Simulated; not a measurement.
# AlAs (P6_3mc): scan of one input key

The task is a scan of one input key, for AlAs (P6_3mc).

Program: an electronic-structure code through its Python package. Level of theory: DFT PBEsol+D3(BJ), plane waves, PAW. These are calculated values, not measurements.

**1. The system**

The structure is hexagonal, space group P6_3mc (No. 186). The conventional cell has a = 4.002 Å, b = 4.002 Å, c = 6.578 Å, α = 90.00°, β = 90.00°, γ = 120.00°. Around Al (site symmetry 3m) lie 4 As at 2.45 to 2.46 Å. Around As (site symmetry 3m) lie 4 Al at 2.45 to 2.46 Å.

No structure file is read: the coordinates are typed or built in the script.

**2. The code**

Input file run_edit.py:

```python
# -*- coding: utf-8 -*-
import dft as az
from tabulate import tabulate


def main():
    crystal = (
        az.Lattice.of((4.002394, 0.0, 0.0), (-2.001197, 3.466175, 0.0), (0.0, 0.0, 6.577805))
        .atom('Al', (1 / 3, 2 / 3, 0.000683))
        .atom('Al', (2 / 3, 1 / 3, 0.500683))
        .atom('As', (1 / 3, 2 / 3, 0.375317))
        .atom('As', (2 / 3, 1 / 3, 0.875317))
    )

    calc = (
        crystal.calculation()
        .kpoints(6, 6, 3)
        .basis(420)
        .functional('PBEsol', dispersion='d3bj')
        .occupations(az.OccupationsMethod.FIXED)
        .band_table()
    )
    typed = calc.input()
    rows = []
    for value in [2, 6, 12]:
        edited = typed.set(az.key.scf.n_extra_bands, value)
        rep = az.Session.from_dict(edited).plan().execute().report
        rows.append((value, rep['free_energy_ev'], rep['n_iterations'], len(rep['eigenvalues_ev'][0]) if 'eigenvalues_ev' in rep else 0))
    print(tabulate(rows, headers=['extra bands', 'F eV', 'iterations', 'bands listed'], floatfmt='.4f', tablefmt='github'))
    print(edited.to_yaml())


if __name__ == '__main__':
    main()
```

**3. The run**

The run is started by

```bash
$ python run_edit.py
```

The log of the run:

```text
|   extra bands |        F eV |   iterations |   bands listed |
|---------------|-------------|--------------|----------------|
|             2 | -10677.9916 |            6 |             20 |
|             6 | -10677.9916 |            6 |             24 |
|            12 | -10677.9916 |            6 |             30 |
crystal:
  lattice:
    - [4.002394, 0.0, 0.0]
    - [-2.001197, 3.466175, 0.0]
    - [0.0, 0.0, 6.577805]
  atoms:
    - { symbol: Al, position: [0.3333333333333333, 0.6666666666666666, 0.000683] }
    - { symbol: Al, position: [0.6666666666666666, 0.3333333333333333, 0.500683] }
    - { symbol: As, position: [0.3333333333333333, 0.6666666666666666, 0.375317] }
    - { symbol: As, position: [0.6666666666666666, 0.3333333333333333, 0.875317] }
basis:
  ecutwfc: 420.0
kpoints:
  mp_grid:
    grid: [6, 6, 3]
hamiltonian:
  xc: pbesol
  dispersion: d3bj
scf:
  occupations:
    method: fixed
  n_extra_bands: 12
output:
  eigenvalues: true
```

Wall time 8.3 s (1 thread of Arm Neoverse V1, shared host); peak memory 0.36 GiB.

Lines on the test bed's own set-up are left out of the output.

A comment line of the script is reworded here; the code is as run.

**4. What each run gave**

The 3 runs, in the order started:

```tsv
run	scf.n_extra_bands	energy from run 3 (meV/atom)	gap on the mesh (eV)	SCF cycles	CPU time (s)
1	2	0.00	1.65	6	2.1
2	6	0.00	1.65	6	2.3
3	12	0.00	1.65	6	2.7
```

**5. Summary of results**

```
                              quantity           value
                         runs compared               3
       last run but one, from the last  +0.00 meV/atom
within 5 meV/atom of the last run from               2
```

From scf.n_extra_bands 2 on, the energy stays within 1 meV/atom of the last run. The structure comes from a database of computed cells and needn't be a stable or known phase.
